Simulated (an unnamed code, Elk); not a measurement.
**YbP: near-edge spectrum at the P L2,3 edge**

```
Yb P
1.0
     0.00000    2.77575    2.77575
     2.77575    0.00000    2.77575
     2.77575    2.77575    0.00000
Yb P
1 1
Direct
  0.50000 0.50000 0.50000
  0.00000 0.00000 0.00000
```

Atoms are numbered in the order listed.

The cell is COD entry 1539819, as deposited and not checked against the literature; nothing was relaxed.

Where the f shell is localised, expect the real compound to differ from this run without U.

The calculation used DFT, PBE, all-electron APW+lo, Dirac cores, scalar-relativistic bands with second-variational spin-orbit coupling (Elk 11.2.3 with local patches).

The runs use a Γ-centred 10×10×10 k mesh, Fermi–Dirac smearing of 0.272 eV, R·Kmax = 8 on the mean sphere radius, lmax = 10, no spin polarisation; Elk's stock basis has no local orbital for empty d or f shells, so empty levels can lie too high; the unnamed code's LAPW agrees with Elk's plain run of this crystal in finding no gap (where the two part, Elk's levels and gaps are left out); Elk's second-variational spin–orbit coupling lacks p1/2 local orbitals, so p splittings of heavy atoms come out low, by 10 to 20 %.

The P 2p shell is put among the bands by a local orbital, and Im ε is summed over dipole transitions between independent particles: no core hole and no many-body shifts, Lorentzian width 0.27 eV, then smoothed by a Gaussian of σ = 0.45 eV. The mean is that of the xx, yy and zz components. Energies count from the threshold (the core level to the lowest empty state), 117 eV on the Kohn–Sham scale; measured edges lie higher. Transitions from the deeper spin–orbit partner start 0.9 eV higher, and overlap the range shown. Heights depend on the basis, and the smearing of the occupations adds weight just under the threshold. Peak positions grow less certain, by 1 to 2 eV, past some 12 eV over an onset, and fine ripples come from the finite k mesh.

(1) Where do the distinct peaks (prominence of 5 units or more within the range shown) of the orientation-averaged spectrum lie (height, with the largest as 100)?

(2) Tabulate the spectrum, scaled to 100 at the maximum of the mean.

Results:

(1) 7.5 eV (100), 11.5 eV (67), 15.4 eV (94).

(2) 
```csv
E − threshold (eV),mean
-1.5,5
-0.9,6
-0.3,7
0.3,8
0.9,10
1.5,13
2.0,18
2.6,26
3.2,35
3.8,48
4.4,66
5.0,83
5.6,91
6.1,91
6.7,94
7.3,100
7.9,99
8.5,91
9.1,72
9.7,56
10.2,53
10.8,62
11.4,67
12.0,65
12.6,57
13.2,54
13.8,62
14.3,78
14.9,91
15.5,94
16.1,84
16.7,71
17.3,62
17.8,61
```

Wall time with 2 atoms in the input: unnamed code, 60 s, on one thread (processor not recorded). Time covers all that its run computed. The unnamed code was a development build.
